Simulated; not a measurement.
# Li3Hg (111): surface energy and levels, part 2 of 2

This session takes Li3Hg and sets out to relax the bulk, then compute energy, relaxation and work function or band edges of the (111) face.

DFT PBE, scalar-relativistic, plane waves, PAW. The steps go on from the part before.

**10. All atoms of the slab relaxed**

Input file input.yaml:

```yaml
crystal:
  lattice:
    - [4.6264816157, 0.0, 0.0]
    - [-2.3132408078, 4.0066506093, 0.0]
    - [0.0, 0.0, 25.3881426575]
  atoms:
    - { symbol: Li, position: [0.3333333333, 0.6666666667, 0.2954134968] }
    - { symbol: Li, position: [0.0, 0.0, 0.3326110428] }
    - { symbol: Hg, position: [0.6666666667, 0.3333333333, 0.3698085889] }
    - { symbol: Li, position: [0.3333333333, 0.6666666667, 0.4070061349] }
    - { symbol: Li, position: [0.0, 0.0, 0.4442036809] }
    - { symbol: Li, position: [0.6666666667, 0.3333333333, 0.481401227] }
    - { symbol: Hg, position: [0.3333333333, 0.6666666667, 0.518598773] }
    - { symbol: Li, position: [0.0, 0.0, 0.5557963191] }
    - { symbol: Li, position: [0.6666666667, 0.3333333333, 0.5929938651] }
    - { symbol: Li, position: [0.3333333333, 0.6666666667, 0.6301914111] }
    - { symbol: Hg, position: [0.0, 0.0, 0.6673889572] }
    - { symbol: Li, position: [0.6666666667, 0.3333333333, 0.7045865032] }
basis:
  ecutwfc: 420
kpoints:
  mp_grid: { grid: [9, 9, 1] }
hamiltonian:
  xc: pbe
scf:
  occupations: { method: gaussian, width: 0.1 }
output:
  forces: true
  eigenvalues: true
  write_density: true
  write_potential: true
  elf: true
  volumetric_format: npy
relax:
  adjacent_minimum: "off"
  f_tol: 0.02
  max_steps: 60
efield:
  axis: 3
  dipole_correction: true
  ramp_width: 0.04
```

On the command line:

```console
dft run input.yaml --threads 2 --pin off --max-ram 5632MiB --backend cpu --events-out ev --progress --plain --runs-dir out
```

What it wrote:

```text
Warning: RAYON_NUM_THREADS=2 ignored (pool sized by the plan → 2); use --threads N
Engine: dft, x86_64-unknown-linux-gnu
Pseudopotentials: kind: paw
Pseudopotential: Li, paw, valence charge 3, recommended cutoff 420 eV (normal), Li.paw
Pseudopotential: Hg, paw, valence charge 20, recommended cutoff 420 eV (normal), Hg.paw
Functional definition: PBE
  parameter kappa = 0.804
  parameter beta = 0.06672455060314922
  exchange = pbe_x(kappa = kappa, mu = beta*pi^2/3)
  correlation = pbe_c(beta = beta)
Crystal: 12 atoms, lattice volume = 470.612 Å³
Basis set: ecut = 420 eV, 9199 PW (Γ), exchange–correlation on 64×64×360 points (8 copies of the dense FFT grid, shifted against one another)
Bands: 56, of which v1, the nominal top of the filled ones, is band 44 counted from 1 (43 counted from 0)
Symmetry: 6 space group operations
Space group: P3m1 (ITA 156), of the structure as read, at distance tolerance 7.8e-5 Å
k-points: 12 of 81 (time reversal used)
Non-local potential: Li, projectors of the file, l = 0: 3, l = 1: 2, l = 2: 1
Non-local potential: Hg, projectors of the file, l = 0: 3, l = 1: 2, l = 2: 2, l = 3: 1
PAW form: soft (Blöchl's): semilocal exchange-correlation on the pseudo side does not see the compensation charge
PAW one-centre angular grid: Li, 110 points (default); XC on 64 Gauss nodes
PAW one-centre angular grid: Hg, 590 points (default); XC on 64 Gauss nodes
Initial density: superposition of atomic densities (neutral atoms: chi_scale 0, normalization atom), corrected by the library's trained network
Initial wavefunctions: pseudopotential atomic-orbital guess
Functional: x = pbe(κ = 0.804, μ = 0.2195149727645171), c = pbe(β = 0.06672455060314922)
SCF iter   1: F=—  HF=-43284.598404 eV  |F-HF|=—  |Δ(HF+E_count)|=         —  Δρ=1.86e-3  dr2=1.09e0  ethr=1.77e-3  p=-0.034 e·Å  D=-1.30e-2 V/Å  ΔV_dip=0.33 eV  dr2_dipole=8.42e-1  V_vac-E_F(+/−)=2.92/2.59 eV  ⟨swp⟩=14.2  Hψ=3753  notcnv=0  defer=7
efield: sawtooth ramp at fractional position 0.9800 (placed from the atoms, in the widest stretch of the axis that holds none; the zero of the levels goes with the place), width 0.0400; the density the first Hamiltonian is built on has a dipole p = -0.034 e·Å; the dipole correction subtracts the counter field D = -1.30e-2 V/Å, which shifts the + side's vacuum level by +0.33 eV against the − side's; the planar-averaged density in the ramp window peaks in size at 2.4e-5 e/Å³
preconditioner: auto → LDOS  [metal: Δε(μ)=0.096 eV  Ē_g=8.181 eV  σ=0.100 eV  W_gap=0.48  n_scr=82 (ndim 8)  ℏωp=11.5 eV  f_vac=0.491  D(μ)=5.05/eV (n_scr^D=10)  β→1.0]
SCF iter   2: F=—  HF=-43284.564439 eV  |F-HF|=—  |Δ(HF+E_count)|=   3.40e-2  Δρ=7.32e-4  dr2=1.92e-2  ethr=1.26e-3  p=0.000 e·Å  D=1.30e-4 V/Å  ΔV_dip=-0.00 eV  dr2_dipole=4.72e-3  V_vac-E_F(+/−)=2.89/2.89 eV  ⟨swp⟩=1.8  Hψ=813  notcnv=0  defer=46
SCF iter   3: F=—  HF=-43284.562679 eV  |F-HF|=—  |Δ(HF+E_count)|=   1.76e-3  Δρ=3.57e-4  dr2=2.99e-3  ethr=2.21e-5  p=0.001 e·Å  D=5.55e-4 V/Å  ΔV_dip=-0.01 eV  dr2_dipole=1.56e-3  V_vac-E_F(+/−)=2.91/2.93 eV  ⟨swp⟩=2.0  Hψ=852  notcnv=0  defer=52
SCF iter   4: F=—  HF=-43284.562609 eV  |F-HF|=—  |Δ(HF+E_count)|=   6.96e-5  Δρ=1.18e-4  dr2=3.39e-4  ethr=3.44e-6  p=0.003 e·Å  D=1.01e-3 V/Å  ΔV_dip=-0.03 eV  dr2_dipole=2.10e-4  V_vac-E_F(+/−)=2.91/2.94 eV  ⟨swp⟩=2.0  Hψ=861  notcnv=0  defer=52
SCF iter   5: F=—  HF=-43284.562613 eV  |F-HF|=—  |Δ(HF+E_count)|=   3.48e-6  Δρ=3.90e-5  dr2=2.38e-5  ethr=3.90e-7  p=0.003 e·Å  D=1.32e-3 V/Å  ΔV_dip=-0.03 eV  dr2_dipole=1.04e-6  V_vac-E_F(+/−)=2.92/2.95 eV  ⟨swp⟩=2.0  Hψ=816  notcnv=0  defer=52
iter 6 did not close the SCF: its close was put off until two iterations running show no level that it waits for move by more than its bar (scf_convergence_deferred on its scf_iter line)
SCF iter   6: F=-43284.562615 eV  HF=-43284.562616 eV  |F-HF|=6.50e-7  |Δ(HF+E_count)|=   3.30e-6  Δρ=1.80e-5  dr2=3.26e-6  ethr=1.15e-8  p=0.004 e·Å  D=1.46e-3 V/Å  ΔV_dip=-0.04 eV  dr2_dipole=3.47e-9  V_vac-E_F(+/−)=2.92/2.95 eV  ⟨swp⟩=22.6  Hψ=6426  notcnv=0
iter 7 did not close the SCF: its close was put off until two iterations running show no level that it waits for move by more than its bar (scf_convergence_deferred on its scf_iter line)
SCF iter   7: F=-43284.562617 eV  HF=-43284.562617 eV  |F-HF|=3.97e-8  |Δ(HF+E_count)|=   4.77e-7  Δρ=6.74e-6  dr2=4.96e-7  ethr=3.75e-9  p=0.004 e·Å  D=1.55e-3 V/Å  ΔV_dip=-0.04 eV  dr2_dipole=1.88e-9  V_vac-E_F(+/−)=2.92/2.96 eV  ⟨swp⟩=10.9  Hψ=4744  notcnv=0
SCF iter   8: F=-43284.562617 eV  HF=-43284.562617 eV  |F-HF|=2.10e-9  |Δ(HF+E_count)|=   1.37e-7  Δρ=1.78e-6  dr2=5.00e-8  ethr=5.70e-10  p=0.004 e·Å  D=1.59e-3 V/Å  ΔV_dip=-0.04 eV  dr2_dipole=3.45e-12  V_vac-E_F(+/−)=2.92/2.96 eV  ⟨swp⟩=10.0  Hψ=4391  notcnv=0
SCF 1 converged in 8 iterations: F = -43284.562617 eV  dr2 = 5.00e-8
relax step   1: F+E_penalty+E_count = -43284.56261672 eV  Δ(F+E_penalty+E_count) = +0.000e0 eV  max|allowed force component| = 2.554e-1 eV/Å  Δτ_max = 0.0000 Å  (8 SCF iters, dr2 threshold 1.00e-5 eV, accepted)
[... 12 lines left out ...]
relax step   2: F+E_penalty+E_count = -43284.63966756 eV  Δ(F+E_penalty+E_count) = -7.705e-2 eV  max|allowed force component| = 6.370e-2 eV/Å  Δτ_max = 0.1919 Å  (6 SCF iters, dr2 threshold 4.08e-6 eV, accepted)
[... 10 lines left out ...]
relax step   3: F+E_penalty+E_count = -43284.64398573 eV  Δ(F+E_penalty+E_count) = -4.318e-3 eV  max|allowed force component| = 1.836e-2 eV/Å  Δτ_max = 0.0396 Å  (7 SCF iters, accepted)
WARN: The output density's exchange-correlation potential varies sharply where the density is thin. Do not read a vacuum level from v_tot or v_xc, or from such a field of the output density. On a cell that repeats whose density bears no net charge and no dipole along the vacuum's axis use v_es (v_loc + v_h of the components); under efield.dipole_correction with no amplitude use v_es + v_field, which holds any external_charges[].barrier, or the levels of the report's work_function block, which leave it out; under a non-zero efield.amplitude the vacuum is tilted and has no level; on a cell that repeats and bears such a dipole with no correction it is tilted too, and efield.dipole_correction with no amplitude gives each side of its ramp a level where efield: is served; in a cell that repeats whose density bears a net charge (total_charge, or a fill off its count) it is curved and has none; of a slab under crystal.periodic whose density bears no net charge use v_es, which has a level on each side, short of where the two are joined; of another it falls or rises all the way out and has none; of a slab beside external_charges read slab_vacuum_level instead, which it has where they leave it neutral. The grid or the basis barely resolves most such structure, and the values can differ between equally converged runs; as a rule a tighter scf.convergence.dr2_threshold does not remove it. Where the density itself ripples (under the LDA too) a higher basis.ecutwfc lessens it. The files hold the spikes' plane waves up to the density's cutoff. Files: v_tot_of_output_density and the like, and their columns of v_z.tsv (output.write_potential); v_xc_of_output_density and the like, and their columns of v_comp_z.tsv (output.write_potential_components). Measured: with its Gaussian average of σ = 0.25 Å subtracted twice, the exchange-correlation potential is over 0.1 eV at 4698 of the grid points where the equally averaged density (valence and model cores) is under 1e-3 e/Å³, and 1.04 eV at the most among them, at an averaged density of 2.3e-7 e/Å³. The input density's (outcome.potential() and, of a run that writes arrays, v_tot and v_xc) is over 0.1 eV, so measured, at 508 points of its own thin density, 0.366 eV at the most. See output.write_potential in the manual, Limitations
SCF converged after 7 iterations
Free energy (F): -43284.643986 eV
Harris-Foulkes:  -43284.643986 eV  (|F-HF|=8.22e-10)
Internal energy: -43284.623889 eV  (E = F + TS)
E sigma→0 (E₀):  -43284.633937 eV
Entropy (-TS):   -0.020097 eV (-1.675 meV/atom)
Fermi energy:    1.336821 eV
Dipole field:    D = 0.002237 V/Å  (p = 0.005817 e·Å, saw-weighted, corrected)
Work function:   Φ+ = 2.8481 eV   Φ− = 2.9049 eV
Levels:          The Fermi level and band energies are counted from a zero that moves with the ramp; work functions are not
--- Per-component energies (eV) ---
  E_band       = -2812.181046
  E_kinetic    = 2005.577874
  E_local      = -62340.111688  (includes V_loc(G=0)·N_el)
  E_nonlocal   = -88.958854
  E_hartree    = 29977.978345
  E_xc         = -757.088454
  E_vxc        = -910.377605  (∫ρ·V_xc dr)
  E_paw        = -30018.943691  (= ΣΔE_a)
  E_vpaw       = -1434.236960  (= ΣTr[D̂ρ^β])
  E_aug_tail   = 0.002907  (compensation charges beyond the density's cutoff)
  E_efield     = 0.000007  (sawtooth field / dipole correction)
  E_vefield    = -0.043633  (∫n·V_field dr)
  E_ewald      = 17936.919666
  E_smearing   = -0.020097  (= −TS)
  E_closure    = -0.000000  (closes the sum)
  Σ components = -43284.643986   (vs F -43284.643986, Δ=0.00e0)
--- Forces (eV/Å), atoms counted from 1 ---
  atom   1  Li     0.00000000    -0.00000000     0.01218942
  atom   2  Li    -0.00000000     0.00000000     0.00500265
  atom   3  Hg    -0.00000000     0.00000000    -0.01672479
  atom   4  Li     0.00000000    -0.00000000    -0.01835755
  atom   5  Li     0.00000000    -0.00000000     0.01203840
  atom   6  Li    -0.00000000     0.00000000     0.00965174
  atom   7  Hg    -0.00000000    -0.00000000     0.00151560
  atom   8  Li     0.00000000    -0.00000000     0.00048586
  atom   9  Li     0.00000000    -0.00000000    -0.01175443
  atom  10  Li    -0.00000000     0.00000000    -0.00760651
  atom  11  Hg     0.00000000     0.00000000     0.01626167
  atom  12  Li     0.00000000    -0.00000000    -0.00270049
  max |Σ_I F_I| component: 1.58e-6 eV/Å
--- Band table (eV; the first three rows and the last of 12) ---
  k-point 0: bands = ["-114.0243", "-113.9320", "-113.9058", "-62.4421", "-62.4421", "-62.4359", "-62.3491", "-62.3491", "-62.3210", "-62.3138", "-62.3138", "-62.3086", "-46.1025", "-45.9197", "-45.1816", "-45.0768", "-45.0661", "-44.8679", "-44.8028", "-44.7811", "-44.7377", "-5.9667", "-5.9667", "-5.9390", "-5.8675", "-5.8675", "-5.8372", "-5.8372", "-5.8151", "-5.8073", "-5.7688", "-5.7688", "-5.6832", "-5.6832", "-5.6541", "-5.6541", "-4.9856", "-4.5201", "-3.9135", "-0.5746", "0.4564", "1.8573", "3.0113", "3.6594", "3.6594", "3.9525", "3.9525", "4.0098", "4.2331", "4.3416", "4.3416", "5.0878", "5.0878", "5.4179", "5.7223", "5.7223"]
[... 3 lines left out ...]
--- Relaxed structure (3 steps of the walk, 3 accepted, 0 SCFs on fresh bases) ---
  F+E_penalty+E_count = -43284.64398573 eV   max|allowed force component| = 1.836e-2 eV/Å
  atoms:
    - { symbol: Li, position: [0.3333333333333333, 0.6666666666666666, 0.2985326322642892] }
    - { symbol: Li, position: [4.601694120777517e-18, 9.203388241634626e-19, 0.3404604942206373] }
    - { symbol: Hg, position: [0.6666666666666666, 0.3333333333333333, 0.365727901293237] }
    - { symbol: Li, position: [0.3333333333333333, 0.6666666666666666, 0.40838925576191576] }
    - { symbol: Li, position: [1.610651066715252e-18, 3.221302133458352e-19, 0.4469510880444024] }
    - { symbol: Li, position: [0.6666666666666666, 0.3333333333333333, 0.4783386087418331] }
    - { symbol: Hg, position: [0.3333333333333333, 0.6666666666666666, 0.5190734561489536] }
    - { symbol: Li, position: [-1.9351069226429687e-18, -3.8702138453194143e-19, 0.5524954635054395] }
    - { symbol: Li, position: [0.6666666666666666, 0.3333333333333333, 0.5897945629692584] }
    - { symbol: Li, position: [0.3333333333333333, 0.6666666666666666, 0.6351472239824795] }
    - { symbol: Hg, position: [-4.089267518191627e-18, -8.178535036453975e-19, 0.6604135898923155] }
    - { symbol: Li, position: [0.6666666666666666, 0.3333333333333333, 0.7046757231752381] }
```

Wall time 77 s (2 threads of AMD EPYC 7R43 (Zen 3), shared host); peak memory 0.83 GiB.

Step by step:

```csv
step,energy from step 1 (eV/cell),largest force component (eV/Å)
1,0.0000,0.2554
2,-0.0771,0.0637
3,-0.0814,0.0184
```

Step 1 is the start.

From the log: work function 2.85 eV (top face), 2.90 eV (bottom face); dipole along +c 0.006 e·Å per cell.

Plane-averaged electrostatic potential energy of an electron across the slab, counted from the Fermi level:

z (Å), V (eV) and a bar:
```
     1.69       2.91 ##############################
     2.26       2.91 ##############################
     2.54       2.90 ##############################
     3.10       2.90 ##############################
     3.39       2.90 ##############################
     3.95       2.90 ##############################
     4.51       2.88 ##############################
     4.80       2.87 ##############################
     5.36       2.79 ##############################
     5.64       2.72 #############################
     6.21       2.40 ############################
     6.77       1.62 ##########################
     7.05       0.70 #######################
     7.62      -1.15 #################
     7.90      -1.06 ##################
     8.46      -3.36 ###########
     8.74      -5.92 ###
     9.31      -6.41 #
     9.87      -4.05 ########
    10.16      -2.36 ##############
    10.72      -1.00 ##################
    11.00      -1.06 ##################
    11.57      -1.69 ################
    12.13      -2.10 ###############
    12.41      -3.24 ###########
    12.98      -5.69 ###
    13.26      -6.00 ##
    13.82      -4.58 #######
    14.39      -1.35 #################
    14.67      -1.04 ##################
    15.23      -0.80 ###################
    15.51      -0.61 ###################
    16.08      -4.60 #######
    16.64      -6.80 
    16.93      -6.11 ##
    17.49      -3.10 ###########
    17.77      -1.63 ################
    18.34       0.52 #######################
    18.62       1.60 ##########################
    19.18       2.39 ############################
    19.75       2.68 #############################
    20.03       2.75 ##############################
    20.59       2.81 ##############################
    20.87       2.83 ##############################
    21.44       2.84 ##############################
    22.00       2.85 ##############################
    22.29       2.85 ##############################
    22.85       2.85 ##############################
    23.13       2.85 ##############################
    23.70       2.85 ##############################
```

Density in a lattice plane of the grid's cell (edges 4.63 and 25.39 Å, at 0.000 of the third edge), which holds Li and Hg.

Ten even steps from '0' (0.00 e/Å³) to '9' (13.77 e/Å³):
```
000000
000000
000000
000000
000000
000000
910001
000000
600000
000000
600000
000000
400000
000000
000000
000000
000000
000000
000000
000000
```
Columns run along the first of these edges and rows up along the second, over one cell in 6 and 20 even steps from the bottom left corner. Atoms in the plane (fractional): Li at (0.00, 0.34), Li at (0.00, 0.45), Li at (1.00, 0.55), Hg at (1.00, 0.66).

ELF in the same plane.

Values, 12 rows by 6 columns:
```
0.00 0.00 0.00 0.00 0.00 0.00
0.01 0.01 0.01 0.01 0.01 0.01
0.21 0.23 0.24 0.21 0.24 0.23
0.73 0.44 0.37 0.36 0.37 0.44
0.01 0.14 0.37 0.37 0.37 0.14
0.21 0.39 0.37 0.36 0.38 0.39
0.01 0.15 0.40 0.34 0.40 0.15
0.97 0.01 0.42 0.39 0.42 0.01
0.31 0.36 0.39 0.36 0.39 0.36
0.01 0.01 0.01 0.01 0.01 0.01
0.00 0.00 0.00 0.00 0.00 0.00
0.00 0.00 0.00 0.00 0.00 0.00
```
Columns run along the first of these edges and rows up along the second, over one cell in 6 and 12 even steps from the bottom left corner. Atoms in the plane (fractional): Li at (0.00, 0.34), Li at (0.00, 0.45), Li at (1.00, 0.55), Hg at (1.00, 0.66).

Both are smooth fields of the valence electrons: close to the nuclei they are not physical.

The highest ELF values outside the cores: 0.52 outside the outer layer, 1.7 Å from Li.

**11. Surface energy and levels of (111)**

The surface energy is (E_slab − N·E_bulk) / 2A, with N = 12 atoms and A = 18.54 Å².

|  | as cut | relaxed |
| --- | --- | --- |
| surface energy, mean of both faces | 0.62 J/m² | 0.59 J/m² |
| work function | 2.92 eV (top face), 2.96 eV (bottom face) | 2.85 eV (top face), 2.90 eV (bottom face) |
| dipole along +c (e·Å/cell) | 0.004 | 0.006 |

Spacings of the planes, from the bottom up:

```
plane  atoms  spacing to the next, as cut (Å)  relaxed (Å)  change (%)  rumpling (Å)
    1     Li                            0.944        1.064       +12.7         0.000
    2     Li                            0.944        0.641       -32.1         0.000
    3     Hg                            0.944        1.083       +14.7         0.000
    4     Li                            0.944        0.979        +3.7         0.000
    5     Li                            0.944        0.797       -15.6         0.000
    6     Li                            0.944        1.034        +9.5         0.000
    7     Hg                            0.944        0.849       -10.1         0.000
    8     Li                            0.944        0.947        +0.3         0.000
    9     Li                            0.944        1.151       +21.9         0.000
   10     Li                            0.944        0.641       -32.1         0.000
   11     Hg                            0.944        1.124       +19.0         0.000
   12     Li                                                                   0.000
```

**12. Results**

This closing draws on all 2 parts.

| quantity | value |
| --- | --- |
| bulk: relaxed cell (conventional) | a = 6.543 Å, b = 6.543 Å, c = 6.543 Å, α = 90.00°, β = 90.00°, γ = 90.00° |
| bulk: space group (0.01 Å) | Fm-3m (No. 225) |
| bulk: volume | 17.51 Å³/atom |
| bulk: formation energy (elements from runs with the same settings, not shown) | -0.29 eV/atom |
| surface energy, (111), cut with Li on top | 0.59 J/m² |
| work function, (111), cut with Li on top | 2.85 eV (top face), 2.90 eV (bottom face) |

Relaxation lowered the bulk's volume by 0.8 %. The start is a reported cell, which holds thermal expansion that this zero-temperature run lacks. The outermost spacing of (111) expands by 19.0 %, and relaxation gains 0.036 J/m² a face. Another spacing, gap 10 from the bottom, changes more, by -32.1 %. Inner planes relax by over 3 % too, so the slab is too thin to hold a bulk-like region. Spin-orbit coupling is left out for Hg.
